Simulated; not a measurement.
# CuNiO2 (C2/m): further runs

The runs below take CuNiO2 through single point, with PBEsol.

Everything below comes from runs of the program. Logs are shortened: lines on timing, memory, paths and dates and some standing lists are left out, and cuts for length are marked.

## Step 1: Starting point

Symmetry: C2/m, No. 12, monoclinic system. The conventional cell has a = 5.493 Å, b = 2.865 Å, c = 5.697 Å, α = 90.00°, β = 118.58°, γ = 90.00°. Around Cu (site symmetry 2/m) lie 4 O at 1.99 Å. Around Ni (site symmetry 2/m) lie 6 O at 2.08 to 2.10 Å. O (site symmetry m) has 2 Cu at 1.99 Å and 3 Ni at 2.08 to 2.10 Å as nearest neighbours.

The cell comes from a database or a generator and needn't be the stable form of this composition.

## Step 2: Single point, PBEsol, collinear spin, ferromagnetic start, 9.25 Å³/atom (volume scaled by 0.94)

The input, input.yaml:

```yaml
crystal:
  lattice:
    - [2.6903215748, -1.4031258362, 0.0]
    - [2.6903215748, 1.4031258362, 0.0]
    - [-2.6692585143, 0.0, 4.9006724051]
  atoms:
    - { symbol: Cu, position: [0.0, 0.0, 0.0], spin: 0.6 }
    - { symbol: Ni, position: [0.0, 0.0, 0.5], spin: 1.0 }
    - { symbol: O, position: [0.429076, 0.429076, 0.731299] }
    - { symbol: O, position: [0.570924, 0.570924, 0.268701] }
kpoints:
  mp_grid: { grid: [11, 11, 6] }
scf:
  occupations: { method: fermi_dirac, width: 0.05 }
hamiltonian:
  xc: pbesol
  pseudopotentials: { kind: all_electron, lapw: { basis_error: 0.001 } }
magnetization:
  spin_polarized: true
output:
  forces: true
  stress: true
  eigenvalues: true
```

Potentials or basis: all-electron LAPW, scalar-relativistic.

Started as:

```console
dft run input.yaml --threads 4 --pin off --max-ram 12288MiB --backend cpu --events-out ev --progress --plain --runs-dir out
```

The log of the run:

```text
Warning: RAYON_NUM_THREADS=4 ignored (pool sized by the plan → 4); use --threads N
LAPW: plane waves up to 10.723 Å⁻¹, error target 1.0e-3 eV per atom; small_component_spin mean_spin; O in spheres of 0.876 Å, 8 of its electrons in bands, Dirac shells []; Ni in spheres of 1.077 Å, 18 of its electrons in bands, Dirac shells []; Cu in spheres of 1.077 Å, 19 of its electrons in bands, Dirac shells [] (how accurate: hamiltonian.pseudopotentials.lapw.basis_error, Limitations)
Engine: dft, aarch64-unknown-linux-gnu
Pseudopotentials: kind: all_electron
Pseudopotential: Cu, LAPW, valence charge 19, lapw/all_electron/scalar/gaussian/Cu, Koelling and Harmon's equation, gaussian nucleus
Pseudopotential: Ni, LAPW, valence charge 18, lapw/all_electron/scalar/gaussian/Ni, Koelling and Harmon's equation, gaussian nucleus
Pseudopotential: O, LAPW, valence charge 8, lapw/all_electron/scalar/gaussian/O, Koelling and Harmon's equation, gaussian nucleus
Functional definition: PBEsol
  exchange = pbesol_x
  correlation = pbesol_c
Crystal: 4 atoms, lattice volume = 36.999 Å³
Basis set: ecut = 438.1051476164844 eV, 773 PW (Γ), FFT grids on a1−a2, a2, a1+a3, exchange–correlation at level 2
Bands: 33, of which v1, the nominal top of the filled ones, is band 27 counted from 1 (26 counted from 0)
Symmetry: 4 space group operations
Space group: C2/m (ITA 12), of the structure as read, at distance tolerance 3.3e-5 Å
Magnetic group: BNS 12.58 (UNI 65), of the structure as read, at distance tolerance 3.3e-5 Å
k-points: 204 of 726
Non-local potential: Cu, projectors of the file, none
Non-local potential: Ni, projectors of the file, none
Non-local potential: O, projectors of the file, none
Initial density: superposition of atomic densities (chi_scale 0.1, normalization cell, long waves kept (reshape's long-wave potential 0.07 eV rms))
Starting moments: Σ|m| = 1.6 μB on 2 of 4 sites
Initial wavefunctions: plane waves of lowest kinetic energy (no species holds an atomic orbital)
Functional: x = pbesol(κ = 0.804, μ = 0.12345679012345678), c = pbesol(β = 0.046)
iter 1 solved again at ethr=4.75e-2 eV; its pass at ethr=1.00e-1 eV (dr2=2.52e1 eV) is discarded
SCF iter   1: F=—  HF=-90430.465002 eV  |F-HF|=—  |Δ(HF+E_count)|=         —  Δρ=9.54e-2 (↑9.39e-2 ↓9.54e-2)  dr2=2.52e1  dr2_m=5.18e-2  M=0.909 μB ∫|m|=0.965 μB  β_m=0.30  ethr=4.75e-2  ⟨swp⟩=2.0  Hψ=82904  notcnv=0
Mixer restart at iter 1: flushing history
preconditioner: auto → Kerker (q_TF=auto, 2.897 Å⁻¹)  [metal: Δε(μ)=0.003 eV  Ē_g=11.940 eV  σ=0.050 eV  W_gap=0.02  n_scr=18 (ndim 8)  ℏωp=35.1 eV  f_vac=0.000  D(μ)=5.51/eV (n_scr^D=90)]
spin=Collinear: Kerker preconditioning applied to the charge; magnetization (m = ρ↑ − ρ↓) channel mixes plain (no charge-response kernel on spin).
SCF iter   2: F=—  HF=-90431.775444 eV  |F-HF|=—  |Δ(HF+E_count)|=    1.31e0  Δρ=4.05e-2 (↑3.39e-2 ↓4.05e-2)  dr2=3.19e0  dr2_m=1.91e-2  M=1.066 μB ∫|m|=1.107 μB  β_m=0.24  ethr=4.75e-2  ⟨swp⟩=2.0  Hψ=40407  notcnv=0
SCF iter   3: F=—  HF=-90427.106506 eV  |F-HF|=—  |Δ(HF+E_count)|=    4.67e0  Δρ=1.96e-2 (↑1.84e-2 ↓1.96e-2)  dr2=4.20e-1  dr2_m=3.45e-2  M=1.017 μB ∫|m|=1.280 μB  β_m=0.42  ethr=6.02e-3  ⟨swp⟩=2.1  Hψ=41239  notcnv=0
SCF iter   4: F=—  HF=-90427.239021 eV  |F-HF|=—  |Δ(HF+E_count)|=         —  Δρ=3.64e-2 (↑3.64e-2 ↓1.83e-2)  dr2=2.08e0  dr2_m=4.97e-2  M=1.048 μB ∫|m|=1.664 μB  β_m=0.34  ethr=7.92e-4  ⟨swp⟩=2.9  Hψ=41891  notcnv=0
the basis was enlarged: its passes take 1.5 MiB over the memory plan, 4 of 4 planned eigensolver slots
SCF iter   5: F=—  HF=-90427.115761 eV  |F-HF|=—  |Δ(HF+E_count)|=   1.23e-1  Δρ=1.35e-2 (↑1.35e-2 ↓8.54e-3)  dr2=1.39e-1  dr2_m=5.54e-3  M=1.003 μB ∫|m|=1.468 μB  β_m=0.35  ethr=7.92e-4  ⟨swp⟩=3.0  Hψ=42803  notcnv=0
SCF iter   6: F=—  HF=-90426.905538 eV  |F-HF|=—  |Δ(HF+E_count)|=         —  Δρ=4.83e-3 (↑3.48e-3 ↓4.83e-3)  dr2=1.88e-2  dr2_m=1.83e-3  M=1.008 μB ∫|m|=1.723 μB  β_m=0.35  ethr=2.62e-4  ⟨swp⟩=2.0  Hψ=41155  notcnv=0
Mixer restart at iter 6: flushing history
SCF iter   7: F=—  HF=-90426.931149 eV  |F-HF|=—  |Δ(HF+E_count)|=   2.56e-2  Δρ=5.87e-3 (↑5.87e-3 ↓3.44e-3)  dr2=6.03e-2  dr2_m=3.18e-3  M=1.007 μB ∫|m|=1.798 μB  β_m=0.37  ethr=3.54e-5  ⟨swp⟩=3.0  Hψ=40330  notcnv=0
SCF iter   8: F=—  HF=-90426.919241 eV  |F-HF|=—  |Δ(HF+E_count)|=   1.19e-2  Δρ=3.11e-3 (↑2.86e-3 ↓3.11e-3)  dr2=1.89e-2  dr2_m=1.05e-3  M=1.007 μB ∫|m|=1.782 μB  β_m=0.54  ethr=3.54e-5  ⟨swp⟩=2.0  Hψ=38641  notcnv=0
SCF iter   9: F=—  HF=-90426.922173 eV  |F-HF|=—  |Δ(HF+E_count)|=   2.93e-3  Δρ=1.66e-3 (↑1.66e-3 ↓1.40e-3)  dr2=9.39e-3  dr2_m=3.83e-5  M=1.006 μB ∫|m|=1.796 μB  β_m=0.40  ethr=3.54e-5  ⟨swp⟩=2.0  Hψ=38097  notcnv=0
SCF iter  10: F=—  HF=-90426.920943 eV  |F-HF|=—  |Δ(HF+E_count)|=   1.23e-3  Δρ=8.23e-4 (↑6.91e-4 ↓8.23e-4)  dr2=2.86e-3  dr2_m=1.30e-5  M=1.005 μB ∫|m|=1.813 μB  β_m=0.61  ethr=1.77e-5  ⟨swp⟩=2.0  Hψ=38689  notcnv=0
SCF iter  11: F=—  HF=-90426.920637 eV  |F-HF|=—  |Δ(HF+E_count)|=   3.06e-4  Δρ=4.36e-4 (↑3.98e-4 ↓4.36e-4)  dr2=8.13e-4  dr2_m=4.50e-6  M=1.006 μB ∫|m|=1.811 μB  β_m=0.60  ethr=5.40e-6  ⟨swp⟩=2.0  Hψ=38700  notcnv=0
iter 12 solved again at ethr=1.13e-7 eV; its pass at ethr=1.53e-6 eV (dr2=5.97e-5 eV) is discarded
SCF iter  12: F=—  HF=-90426.920379 eV  |F-HF|=—  |Δ(HF+E_count)|=   2.59e-4  Δρ=1.42e-4 (↑1.40e-4 ↓1.42e-4)  dr2=5.94e-5  dr2_m=7.88e-8  M=1.006 μB ∫|m|=1.809 μB  β_m=0.61  ethr=1.13e-7  ⟨swp⟩=2.0  Hψ=66063  notcnv=0
SCF iter  13: F=—  HF=-90426.920365 eV  |F-HF|=—  |Δ(HF+E_count)|=   1.34e-5  Δρ=8.48e-5 (↑6.81e-5 ↓8.48e-5)  dr2=1.49e-5  dr2_m=1.25e-7  M=1.006 μB ∫|m|=1.809 μB  β_m=0.81  ethr=1.12e-7  ⟨swp⟩=2.0  Hψ=38672  notcnv=0
SCF iter  14: F=—  HF=-90426.920364 eV  |F-HF|=—  |Δ(HF+E_count)|=   1.51e-6  Δρ=2.19e-5 (↑1.80e-5 ↓2.19e-5)  dr2=3.38e-7  dr2_m=6.12e-8  M=1.006 μB ∫|m|=1.809 μB  β_m=0.90  ethr=2.80e-8  ⟨swp⟩=2.0  Hψ=38672  notcnv=0
SCF iter  15: F=—  HF=-90426.920364 eV  |F-HF|=—  |Δ(HF+E_count)|=   5.09e-8  Δρ=8.10e-6 (↑5.78e-6 ↓8.10e-6)  dr2=4.88e-8  dr2_m=3.99e-9  M=1.006 μB ∫|m|=1.809 μB  β_m=0.95  ethr=6.39e-10  ⟨swp⟩=2.0  Hψ=38675  notcnv=0
iter 16 did not close the SCF: its close was put off for a basis of augmented plane waves that was refined there (scf_convergence_deferred on its scf_iter line)
SCF iter  16: F=-90426.920364 eV  HF=-90426.920364 eV  |F-HF|=2.15e-9  |Δ(HF+E_count)|=   2.45e-8  Δρ=1.13e-6 (↑1.13e-6 ↓1.11e-6)  dr2=1.76e-9  dr2_m=3.12e-11  M=1.006 μB ∫|m|=1.809 μB  β_m=0.98  ethr=9.21e-11  ⟨swp⟩=2.0  Hψ=38676  notcnv=0
SCF iter  17: F=—  HF=-90426.920444 eV  |F-HF|=—  |Δ(HF+E_count)|=         —  Δρ=1.71e-6 (↑1.71e-6 ↓5.87e-7)  dr2=4.94e-10  dr2_m=3.22e-10  M=1.006 μB ∫|m|=1.809 μB  β_m=0.98  ethr=1.05e-11 (applied; sched 3.32e-12)  ⟨swp⟩=2.0  Hψ=38672  notcnv=0
the basis was enlarged: its passes take 1.7 MiB over the memory plan, 4 of 4 planned eigensolver slots
SCF iter  18: F=—  HF=-90426.920444 eV  |F-HF|=—  |Δ(HF+E_count)|=   3.68e-7  Δρ=8.85e-6 (↑8.85e-6 ↓1.40e-6)  dr2=6.02e-8  dr2_m=8.22e-9  M=1.006 μB ∫|m|=1.809 μB  β_m=0.99  ethr=1.13e-11 (applied; sched 1.00e-12)  ⟨swp⟩=3.0  Hψ=40231  notcnv=0
SCF iter  19: F=—  HF=-90426.920444 eV  |F-HF|=—  |Δ(HF+E_count)|=   3.18e-8  Δρ=5.34e-6 (↑2.89e-6 ↓5.34e-6)  dr2=2.86e-8  dr2_m=9.87e-10  M=1.006 μB ∫|m|=1.809 μB  β_m=0.79  ethr=1.19e-11 (applied; sched 1.00e-12)  ⟨swp⟩=3.0  Hψ=42894  notcnv=0
SCF iter  20: F=—  HF=-90426.920444 eV  |F-HF|=—  |Δ(HF+E_count)|=   1.68e-8  Δρ=2.13e-6 (↑2.13e-6 ↓1.52e-6)  dr2=8.36e-9  dr2_m=1.45e-10  M=1.006 μB ∫|m|=1.809 μB  β_m=0.63  ethr=1.22e-11 (applied; sched 1.00e-12)  ⟨swp⟩=3.0  Hψ=43946  notcnv=0
SCF iter  21: F=-90426.920444 eV  HF=-90426.920444 eV  |F-HF|=1.10e-8  |Δ(HF+E_count)|=   4.76e-9  Δρ=1.62e-6 (↑9.80e-7 ↓1.62e-6)  dr2=4.23e-9  dr2_m=7.32e-11  M=1.006 μB ∫|m|=1.809 μB  ethr=1.08e-11 (applied; sched 1.00e-12)  ⟨swp⟩=2.2  Hψ=38754  notcnv=0
SCF 1 converged in 21 iterations: F = -90426.920444 eV  dr2 = 4.23e-9
SCF converged after 21 iterations
Magnetization: 1.0058 μB (27.0029 up, 25.9971 down)
Absolute magnetization: 1.8093 μB (∫|ρ↑−ρ↓|)
Spin contamination: 0.3667 ħ² per cell (⟨S²⟩ above its minimum at these occupations)
Per-site moments (μB) at R_I (Å): [(-0.323127176045924, 1.0768868325619603), (1.2236066892311595, 1.0768868325619603), (0.04261833643970814, 0.8764188669579336), (0.04261833643970814, 0.8764188669579336)]
Free energy (F): -90426.920444 eV
Harris-Foulkes:  -90426.920444 eV  (|F-HF|=1.10e-8)
Internal energy: -90426.914767 eV  (E = F + TS)
E sigma→0 (E₀):  -90426.917606 eV
Entropy (-TS):   -0.005678 eV (-1.419 meV/atom)
Fermi energy:    13.906771 eV
--- Per-component energies (eV) ---
  E_band       = -2689.558099
  E_kinetic    = 91844.456003
  E_xc         = -3949.464750
  E_electrostatic = -178321.906020  (all electrons and nuclei)
  E_smearing   = -0.005678  (= −TS)
  E_closure    = 0.000000  (closes the sum)
  E_atoms      = -90401.944461  (free atoms, spherical and without spin; not in F)
  Σ components = -90426.920444   (vs F -90426.920444, Δ=0.00e0)
  Basis errors (estimates in eV, not in F): energy 4.0e-4 per atom: plane waves 3.6e-4 (2.0e-4 summed), levels above the bands 1.0e-107, relativity 6.4e-8, radial functions 4.4e-5, core shells 2.2e-8; eigenvalues (radial functions only) 9.9e-6; not estimated: angular momenta, meshes, grids; target (lapw.basis_error) 1.0e-3; muffin-tin radii O 0.876 Å, Ni 1.077 Å, Cu 1.077 Å
--- Forces (eV/Å), atoms counted from 1 ---
  atom   1  Cu     0.00000000    -0.00000000     0.00000000
  atom   2  Ni     0.00000000     0.00000000     0.00000000
  atom   3  O     -0.18595794    -0.00000000    -0.52085787
  atom   4  O      0.18595794     0.00000000     0.52085787
  max |Σ_I F_I| component: 1.11e-16 eV/Å
--- Stress (GPa, compression-positive) ---
       -2.460935       0.000000      -1.124216
        0.000000       2.288691      -0.000000
       -1.124216      -0.000000       1.479597
  P = ⅓ Tr σ = 0.4358 GPa (4.358 kbar)
--- Band table (eV; the first three rows and the last of 408) ---
  k-point 0 ↑: bands = ["-491.1267", "-491.1267", "-98.1473", "-90.0168", "-55.7509", "-55.7472", "-55.5773", "-50.6018", "-50.5376", "-50.4872", "-6.4531", "-4.9522", "5.4055", "8.0385", "8.2677", "10.6962", "10.7270", "10.7614", "10.8966", "11.0089", "11.3140", "11.4025", "11.4130", "11.9297", "11.9847", "12.6080", "14.0534", "15.0945", "15.6969", "19.8261", "23.2595", "27.6777", "30.1431"]
  k-point 1 ↑: bands = ["-491.1267", "-491.1267", "-98.1473", "-90.0168", "-55.7509", "-55.7472", "-55.5773", "-50.6018", "-50.5376", "-50.4872", "-6.3724", "-5.0709", "5.6819", "8.1358", "8.3067", "10.0162", "10.2582", "10.3484", "11.0602", "11.1205", "11.3939", "11.5846", "11.8611", "11.9559", "12.1234", "12.5517", "13.9934", "14.9615", "16.1248", "19.6475", "23.5142", "27.8391", "29.6671"]
  k-point 2 ↑: bands = ["-491.1267", "-491.1267", "-98.1473", "-90.0168", "-55.7509", "-55.7472", "-55.5773", "-50.6018", "-50.5376", "-50.4872", "-6.1476", "-5.3695", "6.4482", "8.3902", "8.4231", "8.8412", "9.5195", "9.9676", "11.1842", "11.3521", "11.4393", "11.6051", "11.8709", "12.2012", "12.3934", "12.8601", "13.8157", "14.6065", "17.0983", "19.1019", "24.1907", "27.8388", "28.4483"]
  k-point 203 ↓: bands = ["-491.0829", "-491.0829", "-98.5889", "-88.4704", "-56.3166", "-56.3151", "-55.7401", "-49.0916", "-49.0253", "-49.0159", "-5.3541", "-4.6648", "6.4985", "7.0494", "7.6888", "8.0877", "9.2553", "9.2813", "11.3334", "11.6721", "12.1632", "12.2941", "12.3243", "13.0220", "13.0937", "13.2285", "14.6067", "14.9686", "19.0928", "21.0303", "22.6219", "25.4222", "25.9086"]
```

It took 1.8 min on 4 threads of Arm Neoverse V2, shared host; peak memory 1.9 GiB.

What came out:

* Free energy: -90426.9204 eV
* Pressure: 0.4 GPa
* Largest force: 0.553 eV/Å
* Band gap on the k mesh: none (metal or under the smearing width)
* Net moment: 1.01 μB per cell
* Absolute moment: 1.81 μB per cell
* Site moments: Cu -0.32; Ni +1.22; O +0.04 μB

Caveat: semilocal functionals often make such compounds metallic where correlation or magnetic order opens a gap, which also shifts bond lengths; the starting moments weren't kept.

## Step 3: Single point, PBEsol, collinear spin, ferromagnetic start, 9.45 Å³/atom (volume scaled by 0.96)

Changes to input.yaml since step 2:

```diff
@@ -2,5 +2,5 @@
   lattice:
-    - [2.6903215748, -1.4031258362, 0.0]
-    - [2.6903215748, 1.4031258362, 0.0]
-    - [-2.6692585143, 0.0, 4.9006724051]
+    - [2.7092681256, -1.4130073296, 0.0]
+    - [2.7092681256, 1.4130073296, 0.0]
+    - [-2.6880567288, 0.0, 4.9351853197]
   atoms:
```

Potentials or basis: all-electron LAPW, scalar-relativistic.

Started as:

```console
dft run input.yaml --threads 4 --pin off --max-ram 12288MiB --backend cpu --events-out ev --progress --plain --runs-dir out
```

Run time: 1.9 min. Hardware: 4 threads of Arm Neoverse V2, shared host; peak memory 1.9 GiB.

It converged, with:

- Free energy: -90426.9121 eV
- Pressure: -3.8 GPa
- Largest force: 0.527 eV/Å
- Band gap on the k mesh: none (metal or under the smearing width)
- Net moment: 1.01 μB per cell
- Absolute moment: 1.83 μB per cell
- Site moments: Cu -0.33; Ni +1.24; O +0.04 μB

Caveat: semilocal functionals often make such compounds metallic where correlation or magnetic order opens a gap, which also shifts bond lengths; the starting moments weren't kept.

## Step 4: Single point, PBEsol, collinear spin, ferromagnetic start, 9.64 Å³/atom (volume scaled by 0.98)

Changes to input.yaml since step 3:

```diff
@@ -2,5 +2,5 @@
   lattice:
-    - [2.7092681256, -1.4130073296, 0.0]
-    - [2.7092681256, 1.4130073296, 0.0]
-    - [-2.6880567288, 0.0, 4.9351853197]
+    - [2.7279533238, -1.4227525157, 0.0]
+    - [2.7279533238, 1.4227525157, 0.0]
+    - [-2.7065956369, 0.0, 4.9692221561]
   atoms:
```

Started as:

```console
dft run input.yaml --threads 4 --pin off --max-ram 12288MiB --backend cpu --events-out ev --progress --plain --runs-dir out
```

It took 2 min on 4 threads of Arm Neoverse V2, shared host; peak memory 1.9 GiB.

Results (log left out):

```
Free energy            : -90426.8842 eV
Pressure               : -7.5 GPa
Largest force          : 0.505 eV/Å
Band gap on the k mesh : none (metal or under the smearing width)
Net moment             : 1.01 μB per cell
Absolute moment        : 1.84 μB per cell
Site moments           : Cu -0.34; Ni +1.25; O +0.04 μB
```

Caveat: semilocal functionals often make such compounds metallic where correlation or magnetic order opens a gap, which also shifts bond lengths; the starting moments weren't kept.

## Step 5: Single point, PBEsol, collinear spin, ferromagnetic start, 9.84 Å³/atom

Changes to input.yaml since step 4:

```diff
@@ -2,5 +2,5 @@
   lattice:
-    - [2.7279533238, -1.4227525157, 0.0]
-    - [2.7279533238, 1.4227525157, 0.0]
-    - [-2.7065956369, 0.0, 4.9692221561]
+    - [2.746386, -1.432366, 0.0]
+    - [2.746386, 1.432366, 0.0]
+    - [-2.724884, 0.0, 5.002799]
   atoms:
```

Started as:

```console
dft run input.yaml --threads 4 --pin off --max-ram 12288MiB --backend cpu --events-out ev --progress --plain --runs-dir out
```

It took 2 min on 4 threads of Arm Neoverse V2, shared host; peak memory 1.9 GiB.

The run converged. Its results:

```yaml
Free_energy: -90426.8391 eV
Pressure: -10.8 GPa
Largest_force: 0.487 eV/Å
Band_gap_on_the_k_mesh: none (metal or under the smearing width)
Net_moment: 1.01 μB per cell
Absolute_moment: 1.86 μB per cell
Site_moments: Cu -0.34; Ni +1.26; O +0.04 μB
```

Caveat: semilocal functionals often make such compounds metallic where correlation or magnetic order opens a gap, which also shifts bond lengths; the starting moments weren't kept.

## Step 6: Single point, PBEsol, collinear spin, ferromagnetic start, 10.04 Å³/atom (volume scaled by 1.02)

Changes to input.yaml since step 5:

```diff
@@ -2,5 +2,5 @@
   lattice:
-    - [2.746386, -1.432366, 0.0]
-    - [2.746386, 1.432366, 0.0]
-    - [-2.724884, 0.0, 5.002799]
+    - [2.7645745168, -1.441852144, 0.0]
+    - [2.7645745168, 1.441852144, 0.0]
+    - [-2.7429301153, 0.0, 5.0359310848]
   atoms:
```

Potentials or basis: all-electron LAPW, scalar-relativistic.

Started as:

```console
dft run input.yaml --threads 4 --pin off --max-ram 12288MiB --backend cpu --events-out ev --progress --plain --runs-dir out
```

It took 2 min on 4 threads of Arm Neoverse V2, shared host; peak memory 1.9 GiB.

It converged, with:

| Property | Result |
| --- | --- |
| Free energy | -90426.7788 eV |
| Pressure | -13.7 GPa |
| Largest force | 0.473 eV/Å |
| Band gap on the k mesh | none (metal or under the smearing width) |
| Net moment | 1.01 μB per cell |
| Absolute moment | 1.88 μB per cell |
| Site moments | Cu -0.35; Ni +1.27; O +0.03 μB |

Caveat: semilocal functionals often make such compounds metallic where correlation or magnetic order opens a gap, which also shifts bond lengths; the starting moments weren't kept.

## Step 7: Single point, PBEsol, collinear spin, ferromagnetic start, 10.23 Å³/atom (volume scaled by 1.04)

Changes to input.yaml since step 6:

```diff
@@ -2,5 +2,5 @@
   lattice:
-    - [2.7645745168, -1.441852144, 0.0]
-    - [2.7645745168, 1.441852144, 0.0]
-    - [-2.7429301153, 0.0, 5.0359310848]
+    - [2.7825268024, -1.4512150826, 0.0]
+    - [2.7825268024, 1.4512150826, 0.0]
+    - [-2.7607418489, 0.0, 5.0686328523]
   atoms:
```

Started as:

```console
dft run input.yaml --threads 4 --pin off --max-ram 12288MiB --backend cpu --events-out ev --progress --plain --runs-dir out
```

It took 1.9 min on 4 threads of Arm Neoverse V2, shared host; peak memory 1.9 GiB.

The run converged. Its results:

* Free energy: -90426.7049 eV
* Pressure: -16.3 GPa
* Largest force: 0.462 eV/Å
* Band gap on the k mesh: none (metal or under the smearing width)
* Net moment: 1.01 μB per cell
* Absolute moment: 1.89 μB per cell
* Site moments: Cu -0.35; Ni +1.28; O +0.03 μB

Caveat: semilocal functionals often make such compounds metallic where correlation or magnetic order opens a gap, which also shifts bond lengths; the starting moments weren't kept.

## Step 8: Single point, PBEsol, collinear spin, ferromagnetic start, 10.43 Å³/atom (volume scaled by 1.06)

Changes to input.yaml since step 7:

```diff
@@ -2,5 +2,5 @@
   lattice:
-    - [2.7825268024, -1.4512150826, 0.0]
-    - [2.7825268024, 1.4512150826, 0.0]
-    - [-2.7607418489, 0.0, 5.0686328523]
+    - [2.8002503809, -1.46045874, 0.0]
+    - [2.8002503809, 1.46045874, 0.0]
+    - [-2.778326666, 0.0, 5.1009180084]
   atoms:
```

Started as:

```console
dft run input.yaml --threads 4 --pin off --max-ram 12288MiB --backend cpu --events-out ev --progress --plain --runs-dir out
```

It took 2 min on 4 threads of Arm Neoverse V2, shared host; peak memory 1.9 GiB.

The run converged. Its results:

```
Free energy            : -90426.6190 eV
Pressure               : -18.6 GPa
Largest force          : 0.454 eV/Å
Band gap on the k mesh : none (metal or under the smearing width)
Net moment             : 1.01 μB per cell
Absolute moment        : 1.90 μB per cell
Site moments           : Cu -0.35; Ni +1.29; O +0.03 μB
```

Caveat: semilocal functionals often make such compounds metallic where correlation or magnetic order opens a gap, which also shifts bond lengths; the starting moments weren't kept.
